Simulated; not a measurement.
**LiRhO2: a line through a two-coordinate scan**

How does the energy of LiRhO₂ (R-3m, No. 166; 4 atoms in the cell) vary with lattice constant c, at lattice constant a (and b) = 3.009 Å?

The COD entry's cell or inner coordinates are ideal or old and differ from later refinements, so a difference from it is no clean test against experiment.

Program: an electronic-structure code. Level of theory: DFT PBE, scalar-relativistic, plane waves, PAW. These are calculated values, not measurements.

40 further runs of the same task are left out: 40 set aside as unsound or not needed.

### Step 1. The starting structure

Symmetry: R-3m, No. 166, trigonal system. Conventional cell: a = 3.078 Å, b = 3.078 Å, c = 14.169 Å, α = 90.00°, β = 90.00°, γ = 120.00°. Around Li (site symmetry -3m) lie 6 O at 2.20 Å. Rh (site symmetry -3m) has 6 O at 2.08 Å as nearest neighbours. O (site symmetry 3m) is surrounded by 3 Rh at 2.08 Å and 3 Li at 2.20 Å.

Coordinates:

```cif
data_structure
_symmetry_space_group_name_H-M 'P 1'
_symmetry_Int_Tables_number 1
_cell_length_a 5.0464
_cell_length_b 5.0464
_cell_length_c 5.0464
_cell_angle_alpha 35.517
_cell_angle_beta 35.517
_cell_angle_gamma 35.517
_cell_volume 38.76
loop_
_atom_site_label
_atom_site_type_symbol
_atom_site_fract_x
_atom_site_fract_y
_atom_site_fract_z
_atom_site_occupancy
Li1 Li 0.50000 0.50000 0.50000 1
Rh1 Rh 0.00000 0.00000 0.00000 1
O1 O 0.25761 0.25761 0.25761 1
O2 O 0.74239 0.74239 0.74239 1
```

This cell was relaxed beforehand with the same method: volume 9.69 Å³/atom, gap on the mesh 1.39 eV.

### Step 2. The scan

The energy is mapped over the lattice constants a and c of the conventional cell.

The axes are (1) lattice constant a (and b): 9 values from 2.986 to 3.171 Å; (2) lattice constant c: 9 values from 13.461 to 14.878 Å.

Nothing else is relaxed (fractional coordinates fixed). Energies count from the relaxed crystal. Points are written as (first, second).

### Step 3. Point (3.009 Å, 13.461 Å)

input.yaml reads:

```yaml
crystal:
  lattice:
    - [1.50455, 0.8686523474, 4.4869333334]
    - [-1.50455, 0.8686523474, 4.4869333334]
    - [0.0, -1.7373046951, 4.4869333333]
  atoms:
    - { symbol: Li, position: [0.5, 0.5, 0.5] }
    - { symbol: Rh, position: [0.0, 0.0, 0.0] }
    - { symbol: O, position: [0.2576090277, 0.2576090277, 0.2576090277] }
    - { symbol: O, position: [0.7423909723, 0.7423909723, 0.7423909723] }
basis:
  ecutwfc: 520.0
kpoints:
  mp_grid: { grid: [12, 12, 12] }
hamiltonian:
  xc: pbe
scf:
  occupations: { method: gaussian, width: 0.05 }
output:
  forces: true
  stress: true
  eigenvalues: true
```

Run with:

```bash
$ dft run input.yaml --threads 1 --pin off --max-ram 2048MiB --backend cpu --events-out ev --progress --plain --runs-dir out
```

Standard output, shortened:

```text
Warning: RAYON_NUM_THREADS=1 ignored (pool sized by the plan → 1); use --threads N
[...]
Pseudopotentials: kind: paw
Pseudopotential: Li, paw, valence charge 3, recommended cutoff 420 eV (normal), Li.paw
Pseudopotential: Rh, paw, valence charge 17, recommended cutoff 420 eV (normal), Rh.paw
Pseudopotential: O, paw, valence charge 6, recommended cutoff 420 eV (normal), O.paw
Functional definition: PBE
[...]
Crystal: 4 atoms, lattice volume = 35.185 Å³
Basis set: ecut = 520 eV, 941 PW (Γ), FFT grids on a1−a3, a2−a3, a3, exchange–correlation on 48×48×72 points (8 copies of the dense FFT grid, shifted against one another)
Bands: 20, of which v1, the nominal top of the filled ones, is band 16 counted from 1 (15 counted from 0)
Symmetry: 12 space group operations
Space group: R-3m (ITA 166), of the structure as read, at distance tolerance 3.3e-5 Å
k-points: 189 of 1728
[...]
SCF iter   1: F=—  HF=-7742.189001 eV  |F-HF|=—  |Δ(HF+E_count)|=         —  Δρ=4.85e-3  dr2=2.82e-3  ethr=1.77e-3  ⟨swp⟩=5.9  Hψ=16902  notcnv=0
[...]
SCF iter   6: F=-7742.190668 eV  HF=-7742.190668 eV  |F-HF|=7.84e-10  |Δ(HF+E_count)|=   9.74e-9  Δρ=2.16e-6  dr2=4.95e-10  ethr=3.43e-11  ⟨swp⟩=2.0  Hψ=12046  notcnv=0
[...]
SCF converged after 6 iterations
Free energy (F): -7742.190668 eV
[...]
E sigma→0 (E₀):  -7742.190668 eV
Fermi energy:    14.120148 eV
[...]
--- Forces (eV/Å), atoms counted from 1 ---
  atom   1  Li     0.00000000     0.00000000     0.00000000
  atom   2  Rh     0.00000000     0.00000000    -0.00000000
  atom   3  O      0.00000000     0.00000000    -1.05758410
  atom   4  O      0.00000000    -0.00000000     1.05758410
[...]
--- Stress (GPa, compression-positive) ---
       21.783374       0.000000       0.000000
        0.000000      21.783374       0.000000
        0.000000       0.000000      18.909698
  P = ⅓ Tr σ = 20.8255 GPa (208.255 kbar)
--- Band table (eV; the first three rows and the last of 189) ---
  k-point 0: bands = ["-65.5051", "-33.4037", "-33.4037", "-33.3353", "-32.0502", "-6.9700", "-5.2002", "5.6069", "6.2694", "6.2694", "10.2400", "10.2400", "10.6346", "11.2605", "11.2605", "13.3204", "16.1110", "16.1110", "17.8685", "19.6965"]
[...]
```

Run time: 4.3 s. Hardware: 1 thread of Intel Xeon 6975P-C (Granite Rapids), shared host; peak memory 0.49 GiB.

Energy on the map's scale: 51.9 meV/atom.

### Step 4. Grid point (3.009 Å, 13.815 Å)

Edit input.yaml of step 3 so:

```diff
@@ -2,5 +2,5 @@
   lattice:
-    - [1.50455, 0.8686523474, 4.4869333334]
-    - [-1.50455, 0.8686523474, 4.4869333334]
-    - [0.0, -1.7373046951, 4.4869333333]
+    - [1.50455, 0.8686523474, 4.6050333334]
+    - [-1.50455, 0.8686523474, 4.6050333334]
+    - [0.0, -1.7373046951, 4.6050333333]
   atoms:
```

Run with:

```bash
$ dft run input.yaml --threads 1 --pin off --max-ram 2048MiB --backend cpu --events-out ev --progress --plain --runs-dir out
```

Standard output, shortened:

```text
[...]
SCF converged after 6 iterations
Free energy (F): -7742.280877 eV
[...]
E sigma→0 (E₀):  -7742.280877 eV
Fermi energy:    13.574792 eV
[...]
--- Forces (eV/Å), atoms counted from 1 ---
  atom   1  Li    -0.00000000     0.00000000    -0.00000000
  atom   2  Rh     0.00000000    -0.00000000     0.00000000
  atom   3  O     -0.00000000     0.00000000    -0.79886151
  atom   4  O      0.00000000    -0.00000000     0.79886151
[...]
--- Stress (GPa, compression-positive) ---
       16.734289      -0.000000       0.000000
       -0.000000      16.734289       0.000000
        0.000000       0.000000      12.390688
  P = ⅓ Tr σ = 15.2864 GPa (152.864 kbar)
--- Band table (eV; the first three rows and the last of 189) ---
  k-point 0: bands = ["-65.9258", "-33.8044", "-33.8044", "-33.7748", "-32.5278", "-7.2615", "-5.6407", "5.2842", "6.0602", "6.0602", "9.8590", "9.8590", "10.1392", "10.8698", "10.8698", "12.7276", "15.5017", "15.5017", "17.1837", "19.2594"]
[...]
```

Wall time 4.3 s (1 thread of Intel Xeon 6975P-C (Granite Rapids), shared host); peak memory 0.49 GiB.

On the map this point reads 29.3 meV/atom.

### Step 5. Grid point (3.009 Å, 13.992 Å)

Edit input.yaml of step 4 so:

```diff
@@ -2,5 +2,5 @@
   lattice:
-    - [1.50455, 0.8686523474, 4.6050333334]
-    - [-1.50455, 0.8686523474, 4.6050333334]
-    - [0.0, -1.7373046951, 4.6050333333]
+    - [1.50455, 0.8686523474, 4.6640666667]
+    - [-1.50455, 0.8686523474, 4.6640666667]
+    - [0.0, -1.7373046951, 4.6640666666]
   atoms:
```

Run with:

```bash
$ dft run input.yaml --threads 1 --pin off --max-ram 2048MiB --backend cpu --events-out ev --progress --plain --runs-dir out
```

Standard output, shortened:

```text
Warning: RAYON_NUM_THREADS=1 ignored (pool sized by the plan → 1); use --threads N
[...]
[... 5 set-up lines as earlier in the session ...]
[...]
Crystal: 4 atoms, lattice volume = 36.574 Å³
Basis set: ecut = 520 eV, 1001 PW (Γ), FFT grids on a1−a3, a2−a3, a3, exchange–correlation on 48×48×80 points (8 copies of the dense FFT grid, shifted against one another)
Bands: 20, of which v1, the nominal top of the filled ones, is band 16 counted from 1 (15 counted from 0)
[... 2 set-up lines as earlier in the session ...]
k-points: 189 of 1728
[...]
SCF iter   6: F=-7742.312209 eV  HF=-7742.312209 eV  |F-HF|=8.55e-11  |Δ(HF+E_count)|=   1.23e-8  Δρ=1.95e-6  dr2=3.96e-10  ethr=2.86e-11  ⟨swp⟩=1.3  Hψ=11433  notcnv=0
[...]
SCF converged after 6 iterations
Free energy (F): -7742.312209 eV
[...]
E sigma→0 (E₀):  -7742.312209 eV
Fermi energy:    13.328121 eV
[...]
--- Forces (eV/Å), atoms counted from 1 ---
  atom   1  Li     0.00000000    -0.00000000     0.00000000
  atom   2  Rh    -0.00000000     0.00000000     0.00000000
  atom   3  O     -0.00000000     0.00000000    -0.67135365
  atom   4  O     -0.00000000    -0.00000000     0.67135365
[...]
--- Stress (GPa, compression-positive) ---
       14.442158       0.000000       0.000000
        0.000000      14.442158       0.000000
        0.000000       0.000000       9.317300
  P = ⅓ Tr σ = 12.7339 GPa (127.339 kbar)
--- Band table (eV; the first three rows and the last of 189) ---
  k-point 0: bands = ["-66.1285", "-33.9976", "-33.9976", "-33.9865", "-32.7614", "-7.4011", "-5.8498", "5.1300", "5.9619", "5.9619", "9.6785", "9.6785", "9.9003", "10.6817", "10.6817", "12.4417", "15.2075", "15.2075", "16.8563", "19.0499"]
[...]
```

Wall time 4.6 s (1 thread of Intel Xeon 6975P-C (Granite Rapids), shared host); peak memory 0.48 GiB.

That is 21.5 meV/atom from the zero.

### Step 6. Grid point (3.009 Å, 14.169 Å)

Edit input.yaml of step 5 so:

```diff
@@ -2,5 +2,5 @@
   lattice:
-    - [1.50455, 0.8686523474, 4.6640666667]
-    - [-1.50455, 0.8686523474, 4.6640666667]
-    - [0.0, -1.7373046951, 4.6640666666]
+    - [1.50455, 0.8686523474, 4.7230954925]
+    - [-1.50455, 0.8686523474, 4.7230954925]
+    - [0.0, -1.7373046951, 4.7230954924]
   atoms:
```

Run with:

```bash
$ dft run input.yaml --threads 1 --pin off --max-ram 2048MiB --backend cpu --events-out ev --progress --plain --runs-dir out
```

Standard output, shortened:

```text
[...]
SCF converged after 6 iterations
Free energy (F): -7742.334823 eV
[...]
E sigma→0 (E₀):  -7742.334823 eV
Fermi energy:    13.087535 eV
[...]
--- Forces (eV/Å), atoms counted from 1 ---
  atom   1  Li     0.00000000    -0.00000000    -0.00000000
  atom   2  Rh     0.00000000     0.00000000     0.00000000
  atom   3  O      0.00000000     0.00000000    -0.54525822
  atom   4  O      0.00000000    -0.00000000     0.54525822
[...]
--- Stress (GPa, compression-positive) ---
       12.294066       0.000000       0.000000
        0.000000      12.294066       0.000000
        0.000000       0.000000       6.356886
  P = ⅓ Tr σ = 10.3150 GPa (103.150 kbar)
--- Band table (eV; the first three rows and the last of 189) ---
  k-point 0: bands = ["-66.3265", "-34.1933", "-34.1862", "-34.1862", "-32.9916", "-7.5367", "-6.0520", "4.9803", "5.8676", "5.8676", "9.5043", "9.5043", "9.6672", "10.4980", "10.4980", "12.1623", "14.9198", "14.9198", "16.5382", "18.8461"]
[...]
```

It took 4.5 s on 1 thread of Intel Xeon 6975P-C (Granite Rapids), shared host; peak memory 0.49 GiB.

That is 15.9 meV/atom from the zero.

### Step 7. The run at (3.009 Å, 14.346 Å)

Edit input.yaml of step 6 so:

```diff
@@ -2,5 +2,5 @@
   lattice:
-    - [1.50455, 0.8686523474, 4.7230954925]
-    - [-1.50455, 0.8686523474, 4.7230954925]
-    - [0.0, -1.7373046951, 4.7230954924]
+    - [1.50455, 0.8686523474, 4.7821333334]
+    - [-1.50455, 0.8686523474, 4.7821333334]
+    - [0.0, -1.7373046951, 4.7821333333]
   atoms:
```

Run with:

```bash
$ dft run input.yaml --threads 1 --pin off --max-ram 2048MiB --backend cpu --events-out ev --progress --plain --runs-dir out
```

Standard output, shortened:

```text
[...]
SCF converged after 6 iterations
Free energy (F): -7742.349042 eV
[...]
E sigma→0 (E₀):  -7742.349042 eV
Fermi energy:    12.851371 eV
[...]
--- Forces (eV/Å), atoms counted from 1 ---
  atom   1  Li     0.00000000    -0.00000000     0.00000000
  atom   2  Rh     0.00000000     0.00000000    -0.00000000
  atom   3  O      0.00000000     0.00000000    -0.42069281
  atom   4  O      0.00000000    -0.00000000     0.42069281
[...]
--- Stress (GPa, compression-positive) ---
       10.282353       0.000000       0.000000
        0.000000      10.282353       0.000000
        0.000000       0.000000       3.502151
  P = ⅓ Tr σ = 8.0223 GPa (80.223 kbar)
--- Band table (eV; the first three rows and the last of 189) ---
  k-point 0: bands = ["-66.5201", "-34.3953", "-34.3707", "-34.3707", "-33.2187", "-7.6685", "-6.2475", "4.8348", "5.7770", "5.7770", "9.3360", "9.3360", "9.4394", "10.3186", "10.3186", "11.8891", "14.6385", "14.6385", "16.2290", "18.6475"]
[...]
```

Wall time 4.5 s (1 thread of Intel Xeon 6975P-C (Granite Rapids), shared host); peak memory 0.49 GiB.

That is 12.3 meV/atom from the zero.

### Step 8. Grid point (3.009 Å, 14.524 Å)

Edit input.yaml of step 7 so:

```diff
@@ -2,5 +2,5 @@
   lattice:
-    - [1.50455, 0.8686523474, 4.7821333334]
-    - [-1.50455, 0.8686523474, 4.7821333334]
-    - [0.0, -1.7373046951, 4.7821333333]
+    - [1.50455, 0.8686523474, 4.8411666667]
+    - [-1.50455, 0.8686523474, 4.8411666667]
+    - [0.0, -1.7373046951, 4.8411666666]
   atoms:
```

Run with:

```bash
$ dft run input.yaml --threads 1 --pin off --max-ram 2048MiB --backend cpu --events-out ev --progress --plain --runs-dir out
```

Standard output, shortened:

```text
[...]
SCF converged after 6 iterations
Free energy (F): -7742.355157 eV
[...]
E sigma→0 (E₀):  -7742.355157 eV
Fermi energy:    12.619488 eV
[...]
--- Forces (eV/Å), atoms counted from 1 ---
  atom   1  Li     0.00000000     0.00000000     0.00000000
  atom   2  Rh     0.00000000     0.00000000    -0.00000000
  atom   3  O      0.00000000     0.00000000    -0.29780997
  atom   4  O      0.00000000    -0.00000000     0.29780997
[...]
--- Stress (GPa, compression-positive) ---
        8.400676       0.000000       0.000000
        0.000000       8.400676       0.000000
        0.000000       0.000000       0.747226
  P = ⅓ Tr σ = 5.8495 GPa (58.495 kbar)
--- Band table (eV; the first three rows and the last of 189) ---
  k-point 0: bands = ["-66.7094", "-34.5928", "-34.5511", "-34.5511", "-33.4427", "-7.7968", "-6.4365", "4.6935", "5.6899", "5.6899", "9.1735", "9.1735", "9.2172", "10.1433", "10.1433", "11.6218", "14.3634", "14.3634", "15.9282", "18.4539"]
[...]
```

Wall time 4.4 s (1 thread of Intel Xeon 6975P-C (Granite Rapids), shared host); peak memory 0.49 GiB.

On the map this point reads 10.8 meV/atom.

### Step 9. The run at (3.009 Å, 14.701 Å)

Edit input.yaml of step 8 so:

```diff
@@ -2,5 +2,5 @@
   lattice:
-    - [1.50455, 0.8686523474, 4.8411666667]
-    - [-1.50455, 0.8686523474, 4.8411666667]
-    - [0.0, -1.7373046951, 4.8411666666]
+    - [1.50455, 0.8686523474, 4.9002]
+    - [-1.50455, 0.8686523474, 4.9002]
+    - [0.0, -1.7373046951, 4.9002]
   atoms:
```

Run with:

```bash
$ dft run input.yaml --threads 1 --pin off --max-ram 2048MiB --backend cpu --events-out ev --progress --plain --runs-dir out
```

Standard output, shortened:

```text
Warning: RAYON_NUM_THREADS=1 ignored (pool sized by the plan → 1); use --threads N
[...]
[... 5 set-up lines as earlier in the session ...]
[...]
Crystal: 4 atoms, lattice volume = 38.425 Å³
Basis set: ecut = 520 eV, 1033 PW (Γ), FFT grids on a1−a3, a2−a3, a3, exchange–correlation on 48×48×80 points (8 copies of the dense FFT grid, shifted against one another)
Bands: 20, of which v1, the nominal top of the filled ones, is band 16 counted from 1 (15 counted from 0)
[... 1 set-up line as earlier in the session ...]
Space group: R-3m (ITA 166), of the structure as read, at distance tolerance 3.4e-5 Å
k-points: 189 of 1728
[...]
SCF iter   6: F=-7742.353449 eV  HF=-7742.353449 eV  |F-HF|=2.64e-11  |Δ(HF+E_count)|=   2.17e-8  Δρ=1.10e-6  dr2=1.94e-10  ethr=3.45e-11  ⟨swp⟩=2.0  Hψ=11326  notcnv=0
[...]
SCF converged after 6 iterations
Free energy (F): -7742.353449 eV
[...]
E sigma→0 (E₀):  -7742.353449 eV
Fermi energy:    12.391752 eV
[...]
--- Forces (eV/Å), atoms counted from 1 ---
  atom   1  Li     0.00000000     0.00000000     0.00000000
  atom   2  Rh    -0.00000000     0.00000000    -0.00000000
  atom   3  O      0.00000000     0.00000000    -0.17668821
  atom   4  O      0.00000000    -0.00000000     0.17668821
[...]
--- Stress (GPa, compression-positive) ---
        6.642601       0.000000       0.000000
        0.000000       6.642601       0.000000
        0.000000       0.000000      -1.913532
  P = ⅓ Tr σ = 3.7906 GPa (37.906 kbar)
--- Band table (eV; the first three rows and the last of 189) ---
  k-point 0: bands = ["-66.8947", "-34.7860", "-34.7277", "-34.7277", "-33.6637", "-7.9215", "-6.6194", "4.5562", "5.6061", "5.6061", "9.0001", "9.0164", "9.0164", "9.9718", "9.9718", "11.3603", "14.0943", "14.0943", "15.6355", "18.2650"]
[...]
```

It took 4.5 s on 1 thread of Intel Xeon 6975P-C (Granite Rapids), shared host; peak memory 0.5 GiB.

Energy on the map's scale: 11.2 meV/atom.

### Step 10. Point (3.009 Å, 14.878 Å)

Edit input.yaml of step 9 so:

```diff
@@ -2,5 +2,5 @@
   lattice:
-    - [1.50455, 0.8686523474, 4.9002]
-    - [-1.50455, 0.8686523474, 4.9002]
-    - [0.0, -1.7373046951, 4.9002]
+    - [1.50455, 0.8686523474, 4.9592666667]
+    - [-1.50455, 0.8686523474, 4.9592666667]
+    - [0.0, -1.7373046951, 4.9592666666]
   atoms:
```

Run with:

```bash
$ dft run input.yaml --threads 1 --pin off --max-ram 2048MiB --backend cpu --events-out ev --progress --plain --runs-dir out
```

Standard output, shortened:

```text
[...]
SCF converged after 6 iterations
Free energy (F): -7742.344175 eV
[...]
E sigma→0 (E₀):  -7742.344175 eV
Fermi energy:    12.171285 eV
[...]
--- Forces (eV/Å), atoms counted from 1 ---
  atom   1  Li     0.00000000    -0.00000000     0.00000000
  atom   2  Rh     0.00000000     0.00000000    -0.00000000
  atom   3  O      0.00000000     0.00000000    -0.05737529
  atom   4  O      0.00000000    -0.00000000     0.05737529
[...]
--- Stress (GPa, compression-positive) ---
        5.001222       0.000000       0.000000
        0.000000       5.001222       0.000000
        0.000000       0.000000      -4.486846
  P = ⅓ Tr σ = 1.8385 GPa (18.385 kbar)
--- Band table (eV; the first three rows and the last of 189) ---
  k-point 0: bands = ["-67.0762", "-34.9752", "-34.9008", "-34.9008", "-33.8820", "-8.0430", "-6.7964", "4.4226", "5.5254", "5.5254", "8.7881", "8.8646", "8.8646", "9.8039", "9.8039", "11.1041", "13.8308", "13.8308", "15.3503", "18.0805"]
[...]
```

It took 4.4 s on 1 thread of Intel Xeon 6975P-C (Granite Rapids), shared host; peak memory 0.5 GiB.

On the map this point reads 13.5 meV/atom.

### Step 11. What came out

| lattice constant c (Å) | step | energy (meV/atom) | slope (meV/atom per Å) | pressure (GPa) | band gap on the k-mesh (eV) | largest force on an atom (eV/Å) |
| --- | --- | --- | --- | --- | --- | --- |
| 13.461 | 3 | 51.9 | −77 | 20.8 | 1.60 | 1.06 |
| 13.638 | – | 39.4 | −64 | 18.0 | 1.61 | 0.93 |
| 13.815 | 4 | 29.3 | −51 | 15.3 | 1.59 | 0.80 |
| 13.992 | 5 | 21.5 | −38 | 12.7 | 1.55 | 0.67 |
| 14.169 | 6 | 15.9 | −26 | 10.3 | 1.51 | 0.55 |
| 14.346 | 7 | 12.3 | −14 | 8.0 | 1.47 | 0.42 |
| 14.524 | 8 | 10.8 | −3 | 5.8 | 1.43 | 0.30 |
| 14.701 | 9 | 11.2 | 8 | 3.8 | 1.40 | 0.18 |
| 14.878 | 10 | 13.5 | 18 | 1.8 | 1.35 | 0.06 |

Energies count from the relaxed crystal. Rows without a step come from runs not printed here or follow by symmetry. Slopes come from the forces (and the stress, where the cell changes), not from differences of energies.

In words: Along the line the energy is lowest at 14.524 Å, 10.8 meV/atom from the zero. Energies and slopes round the minimum, fitted together, put the minimum at 14.5722 Å, with a curvature of about 62 meV/atom per Å². The highest point computed, at 13.461 Å, lies 41.1 meV/atom above the lowest. This is one cut through a surface in two coordinates; the map's lowest point lies off it. With the other coordinates free, the energies away from the reference would be the same or lower.

These are semilocal Kohn-Sham gaps, which aren't the measured quantity. Such gaps usually fall short of the measured ones.
